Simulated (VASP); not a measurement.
Ag2O:

```xyz
3
Lattice="3.2155 0.0000 0.0000 -1.6077 2.7847 0.0000 0.0000 0.0000 4.9885" Properties=species:S:1:pos:R:3 pbc="T T T"
Ag    0.0000    1.8565    3.5549
Ag    1.6077    0.9282    1.4336
O     0.0000    0.0000    0.0000
```

The cell comes from a database or a generator and needn't be the stable form of this composition.

| Item | Value |
| --- | --- |
| Program | VASP 6.6.1 |
| Task | single point |
| Functional | PBE |
| Potentials or basis | VASP PAW PBE potentials, release 64 (Ag, O) |
| Cutoff | 520 eV |
| k mesh | 10 × 10 × 6 |
| Occupations | fermi-dirac, width 0.05 eV |
| Spin | no spin polarisation |

On this cell: pressure -1.3 GPa; largest force 0.030 eV/Å; band gap on the k mesh none (metal or under the smearing width).

The same run follows on a disturbed copy (atoms moved at random, drawn with an rms of 0.05 Å):

```
Ag O
1.0
     3.21547    0.00000    0.00000
    -1.60773    2.78468    0.00000
     0.00000    0.00000    4.98855
Ag O
2 1
Direct
  0.33055 0.64657 0.70309
  0.67308 0.33712 0.28925
  0.99520 0.99212 0.01024
```

Task: What does the disturbed cell give?

Result: The energy (extrapolated to zero smearing) moves by +8.5 meV/atom; pressure -1.5 GPa; largest force 0.523 eV/Å; band gap on the k mesh none (metal or under the smearing width).

Forces in eV/Å, atoms in the order of the input:
```
Ag  -0.033  0.170  0.494
Ag   0.006 -0.194 -0.216
O    0.027  0.024 -0.278
```

Stress tensor (GPa, compression positive):
```
-1.18 -0.08 -0.12
-0.08 -1.71  0.30
-0.12  0.30 -1.46
```

Run times: of two timed runs behind this (PBE single point; inputs of 3 atoms), the shorter needed 33 s of wall time and the longer 2.1 min, on one MPI rank of AMD EPYC 9R45 (Zen 5). Launch command: `mpirun -np 1 vasp_std > vasp.out`. The hosts were shared with other jobs.
